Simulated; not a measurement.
Runs of the program on AlRh. Symmetry: Pm-3m, No. 221, cubic system. The conventional cell has a = 2.977 Å, b = 2.977 Å, c = 2.977 Å, α = 90.00°, β = 90.00°, γ = 90.00°. Rh (site symmetry m-3m) has 8 Al at 2.58 Å as nearest neighbours. Al (site symmetry m-3m) has 8 Rh at 2.58 Å as nearest neighbours. The cell comes from a database or a generator and needn't be the stable form of this composition.

| task | level | spin | cell | k mesh | cutoff (eV) | atoms under strain | points for each segment of the path | gap on the mesh (eV) | pressure (GPa) | relaxed volume (Å³/atom) |
| --- | --- | --- | --- | --- | --- | --- | --- | --- | --- | --- |
| relaxation of cell and atoms | BLYP | off | relaxed | 9 × 9 × 9 | 420 | - | - | none | 0.0 | 13.98 |
| elastic constants | PBE | off | as given | 7 × 7 × 7 | 420 | relaxed | - | none | 4.8 | - |
| relaxation of cell and atoms | PBE | off | relaxed | 9 × 9 × 9 | 420 | - | - | none | 0.0 | 13.51 |
| band structure | PBEsol | off | as given | 9 × 9 × 9 | 420 | - | 14 | none | (a) | - |
| band structure | r2SCAN | off | as given | 9 × 9 × 9 | 500 | - | 14 | none | 0.0 | - |
| phonons | PBEsol | off | as given | 7 × 7 × 7 | 420 | - | - | none | - | - |
| band structure | LDA | SOC, no magnetisation | as given | 7 × 7 × 7 | 420 | - | 14 | none | -6.3 | - |
| band structure | PBE | off | as given | 9 × 9 × 9 | 420 | - | 14 | none | 4.8 | - |

Alike in all rows: potentials or basis built-in PAW; smearing fermi-dirac 0.05 eV.

**Question.** Fill in the values left out.

**Answer.** (a) -1.2.

Caveats: the PAW data sets come from PBE, with cores solved anew for the run's functional, which leaves a small shift of forces and pressure (some runs); the plane-wave basis is chosen anew once the cell has moved, so the energies of steps on either side of that aren't comparable (some runs); the cell is more than 3 GPa from zero pressure, which shifts response properties (some runs); elastic constants of metals need much finer meshes, so these are rough (some runs).

A k mesh can miss the band edges, and rows without SOC leave out spin-orbit coupling on Rh.

A gap of «none» marks a metal or a gap under the smearing width.

Run times: 8 timed runs behind this took 0.7 to 4 s of wall time each (median 1.7 s), on 2 threads of various Arm Neoverse and Intel Xeon processors. For example: PBE band structure, 0.7 s; PBEsol band structure, 0.92 s; PBE cell relaxation, 1.6 s; BLYP cell relaxation, 1.7 s; PBE elastic-constant run, 2.3 s; LDA band structure with spin-orbit coupling, 4 s. Launch command: `dft run input.yaml --threads 2 --pin off --max-ram 5632MiB --backend cpu --events-out ev --progress --plain --runs-dir out`. This isn't a like-for-like benchmark. The hosts were shared with other jobs. The program was a development build.
